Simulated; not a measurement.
MgCl$_{2}$: what symmetry allows forces and stress to be

```yaml
crystal:
  lattice:
    - [3.95598, 0.00000, 0.00000]
    - [-1.97799, 3.34245, 0.18661]
    - [0.00000, 0.35076, 5.82778]
  atoms:
    - { symbol: Mg, position: [0.94549, 0.00000, 0.00000] }
    - { symbol: Cl, position: [0.36257, 0.67063, 0.24074] }
    - { symbol: Cl, position: [0.69194, 0.32937, 0.75926] }
```

Theory: DFT PBEsol, scalar-relativistic, plane waves, PAW.

Plane waves to 420 eV, a k mesh through Γ of 9×9×4 on the computed 3-atom cell and Gaussian smearing (0.02 eV); no spin polarisation.

This distorted cell has space group C2, with 2 operations.

Question: Without a calculation: in which directions can each atom feel a force?

Answer: A force must be left unchanged by every operation that keeps its atom in place, so it lies in the space that those operations leave fixed. Atoms that the group maps onto each other feel forces of one size.
```csv
atom,site symmetry,operations at the site,equivalent to atom,allowed force (Cartesian)
Mg1,2,2,1,"along (1.00, 0.00, 0.00)"
Cl2,1,1,2,any direction
Cl3,1,1,2,any direction
```

That leaves 4 independent force components of 9, tied by 1 condition that the forces sum to zero, so 3 remain. A relaxation in this cell that keeps the symmetry moves the atoms in these directions alone.

Question: And the stress tensor?

Answer: It must be invariant under the point group, which leaves 4 independent components: xz, xy vanish.

Question: Do the computed values obey this?

Answer: Yes. Forces (eV/Å):
```
Mg1  0.876  0.000  0.000
Cl2 -0.438 -0.453 -0.345
Cl3 -0.438  0.453  0.345
```

Stress (GPa, compression positive, xx yy zz yz xz xy): -4.99 -4.07 -1.58 -3.00 0.00 0.00. The program imposes the same operations on density, forces and stress, so this confirms the analysis and is no independent test of the calculation.

 The cell holds layers, and where no dispersion correction was added their binding is poorly described.

This form isn't the usual stable structure of the compound.

Timing: the PBEsol single point behind this (3 atoms in its input) needed 11 s of wall time on one thread (processor not recorded). The program was a development build.
